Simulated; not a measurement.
# C (P-1): reference runs

Aim: a first look at C with PBE, on the cell as given.

All numbers are computed with an electronic-structure code; they aren't measurements. Logs are shortened: lines on timing, memory, paths and dates and some standing lists are left out, and cuts for length are marked.

## (1) The cell of the first run

The typed cell holds 2 atoms: a = 2.522 Å, b = 2.522 Å, c = 2.522 Å, α = 60.00°, β = 60.00°, γ = 60.00°.

This isn't the form of C at room conditions, which is graphite.

## (2) Single point, PBE (all atoms moved at random, sigma 0.25 Å a component)

File input.yaml:

```yaml
crystal:
  lattice:
    - [0.0, 1.7834, 1.7834]
    - [1.7834, 0.0, 1.7834]
    - [1.7834, 1.7834, 0.0]
  atoms:
    - { symbol: C, position: [0.49248239, 0.38838295, 0.46666113] }
    - { symbol: C, position: [0.75751761, 0.86161705, 0.78333887] }
kpoints:
  mp_grid: { grid: [13, 13, 13] }
scf:
  occupations: { method: fermi_dirac, width: 0.05 }
hamiltonian:
  xc: pbe
  pseudopotentials: { kind: all_electron, lapw: { basis_error: 0.001 } }
output:
  forces: true
  stress: true
  eigenvalues: true
  populations: true
```

Potentials or basis: all-electron LAPW, scalar-relativistic.

The run is started by

```bash
$ dft run input.yaml --threads 2 --pin off --max-ram 6144MiB --backend cpu --events-out ev --progress --plain --runs-dir out
```

Standard output:

```text
Warning: RAYON_NUM_THREADS=2 ignored (pool sized by the plan → 2); use --threads N
C: projections on atomic orbitals take those of the free atom 1s2 2s2 2p2, of charge +0.00 (hamiltonian.pseudopotentials.projection_atoms)
LAPW: plane waves up to 13.965 Å⁻¹, error target 1.0e-3 eV per atom; small_component_spin mean_spin; C in spheres of 0.599 Å, 6 of its electrons in bands, Dirac shells [] (how accurate: hamiltonian.pseudopotentials.lapw.basis_error, Limitations)
Engine: dft, aarch64-unknown-linux-gnu
Pseudopotentials: kind: all_electron
Pseudopotential: C, LAPW, valence charge 6, lapw/all_electron/scalar/gaussian/C, Koelling and Harmon's equation, gaussian nucleus
Functional definition: PBE
  parameter kappa = 0.804
  parameter beta = 0.06672455060314922
  exchange = pbe_x(kappa = kappa, mu = beta*pi^2/3)
  correlation = pbe_c(beta = beta)
Crystal: 2 atoms, lattice volume = 11.344 Å³
Basis set: ecut = 742.9962216019966 eV, 531 PW (Γ), exchange–correlation at level 2
Bands: 10, of which v1, the nominal top of the filled ones, is band 6 counted from 1 (5 counted from 0)
Symmetry: 2 space group operations
Space group: P-1 (ITA 2), of the structure as read, at distance tolerance 2.2e-5 Å
k-points: 1099 of 2197
Non-local potential: C, projectors of the file, none
Initial density: superposition of atomic densities (chi_scale 0.1, normalization cell)
Initial wavefunctions: plane waves of lowest kinetic energy (no species holds an atomic orbital)
Functional: x = pbe(κ = 0.804, μ = 0.2195149727645171), c = pbe(β = 0.06672455060314922)
iter 1 solved again at ethr=2.29e-2 eV; its pass at ethr=1.00e-1 eV (dr2=2.74e0 eV) is discarded
SCF iter   1: F=—  HF=-2070.817442 eV  |F-HF|=—  |Δ(HF+E_count)|=         —  Δρ=1.89e-1  dr2=2.75e0  ethr=2.29e-2  ⟨swp⟩=2.0  Hψ=74751  notcnv=0
preconditioner: auto → none  [metal: Δε(μ)=0.016 eV  Ē_g=19.741 eV  σ=0.050 eV  W_gap=0.08  n_scr=0 (ndim 8)  ℏωp=31.2 eV  f_vac=0.000  D(μ)=0.19/eV (n_scr^D=0)]
iter 2 solved again at ethr=2.17e-3 eV; its pass at ethr=2.29e-2 eV (dr2=2.60e-1 eV) is discarded
SCF iter   2: F=—  HF=-2069.661974 eV  |F-HF|=—  |Δ(HF+E_count)|=    1.16e0  Δρ=6.23e-2  dr2=2.57e-1  ethr=2.17e-3  ⟨swp⟩=2.0  Hψ=55257  notcnv=0
SCF iter   3: F=—  HF=-2069.565411 eV  |F-HF|=—  |Δ(HF+E_count)|=   9.66e-2  Δρ=8.64e-3  dr2=2.93e-3  ethr=2.14e-3  ⟨swp⟩=3.0  Hψ=31530  notcnv=0
SCF iter   4: F=—  HF=-2069.565510 eV  |F-HF|=—  |Δ(HF+E_count)|=         —  Δρ=6.79e-4  dr2=1.87e-5  ethr=2.44e-5  ⟨swp⟩=2.0  Hψ=26037  notcnv=0
the basis was enlarged: its passes take 89.0 KiB over the memory plan, 2 of 2 planned eigensolver slots
SCF iter   5: F=—  HF=-2069.565524 eV  |F-HF|=—  |Δ(HF+E_count)|=   1.38e-5  Δρ=7.70e-5  dr2=1.89e-7  ethr=1.56e-7  ⟨swp⟩=2.7  Hψ=25817  notcnv=0
SCF iter   6: F=-2069.565524 eV  HF=-2069.565524 eV  |F-HF|=3.06e-9  |Δ(HF+E_count)|=   3.33e-7  Δρ=8.37e-6  dr2=3.24e-9  ethr=1.57e-9  ⟨swp⟩=3.0  Hψ=27520  notcnv=0
SCF 1 converged in 6 iterations: F = -2069.565524 eV  dr2 = 3.24e-9
SCF converged after 6 iterations
Free energy (F): -2069.565524 eV
Harris-Foulkes:  -2069.565524 eV  (|F-HF|=3.06e-9)
Internal energy: -2069.563684 eV  (E = F + TS)
E sigma→0 (E₀):  -2069.564604 eV
Entropy (-TS):   -0.001841 eV (-0.920 meV/atom)
Fermi energy:    14.233159 eV
--- Per-component energies (eV) ---
  E_band       = -972.943766
  E_kinetic    = 2080.796687
  E_xc         = -296.686617
  E_electrostatic = -3853.673754  (all electrons and nuclei)
  E_smearing   = -0.001841  (= −TS)
  E_closure    = 0.000000  (closes the sum)
  E_atoms      = -2055.265647  (free atoms, spherical and without spin; not in F)
  Σ components = -2069.565524   (vs F -2069.565524, Δ=0.00e0)
  Basis errors (estimates in eV, not in F): energy 6.4e-4 per atom: plane waves 6.1e-4 (3.9e-4 summed), levels above the bands 2.5e-139, relativity 4.0e-8, radial functions 2.7e-5, core shells 0.0e0; eigenvalues (radial functions only) 1.2e-6; not estimated: angular momenta, meshes, grids; target (lapw.basis_error) 1.0e-3; muffin-tin radii C 0.599 Å
--- Forces (eV/Å), atoms counted from 1 ---
  atom   1  C      7.67390085   -11.88042682     6.74838013
  atom   2  C     -7.67390085    11.88042682    -6.74838013
  max |Σ_I F_I| component: 0.00e0 eV/Å
--- Stress (GPa, compression-positive) ---
       62.769642      26.366756      71.306649
       26.366756     135.758007      22.148547
       71.306649      22.148547      68.193715
  P = ⅓ Tr σ = 88.9071 GPa (889.071 kbar)
--- Band table (eV; the first three rows and the last of 1099) ---
  k-point 0: bands = ["-252.1644", "-252.0983", "-8.0908", "7.6213", "13.8215", "14.8619", "17.1525", "21.9965", "23.7625", "28.8076"]
  k-point 1: bands = ["-252.1643", "-252.0984", "-7.9333", "7.3877", "13.6688", "14.1863", "17.3941", "21.7179", "24.3070", "29.1303"]
  k-point 2: bands = ["-252.1639", "-252.0988", "-7.4635", "6.6798", "12.3337", "13.7958", "17.8096", "21.0898", "25.4705", "30.0515"]
  k-point 1098: bands = ["-252.1634", "-252.0993", "-2.8654", "0.7278", "7.2675", "12.3868", "18.7114", "20.8801", "28.4016", "30.0621"]
--- Löwdin populations: 2 sites ---
  site symbol       q [e]
     0      C      5.9757
     1      C      5.9757
  spilling = 0.004043 (of n_electrons = 12.000000)
```

Wall time 56 s (2 threads of Arm Neoverse V1, shared host); peak memory 1.4 GiB.

What came out:

- Free energy: -2069.5655 eV
- Pressure: 88.9 GPa
- Largest force: 15.671 eV/Å
- Band gap on the k mesh: none (metal or under the smearing width)

Forces in eV/Å, atoms in the order of the input:
```
C     7.674 -11.880   6.748
C    -7.674  11.880  -6.748
```

Stress tensor (GPa, compression positive):
```
 62.77  26.37  71.31
 26.37 135.76  22.15
 71.31  22.15  68.19
```

Caveat: the pressure on the cell as given is tens of GPa; forces of over 1 eV/Å show positions far from the minimum, so gaps and moduli don't describe the material at rest.
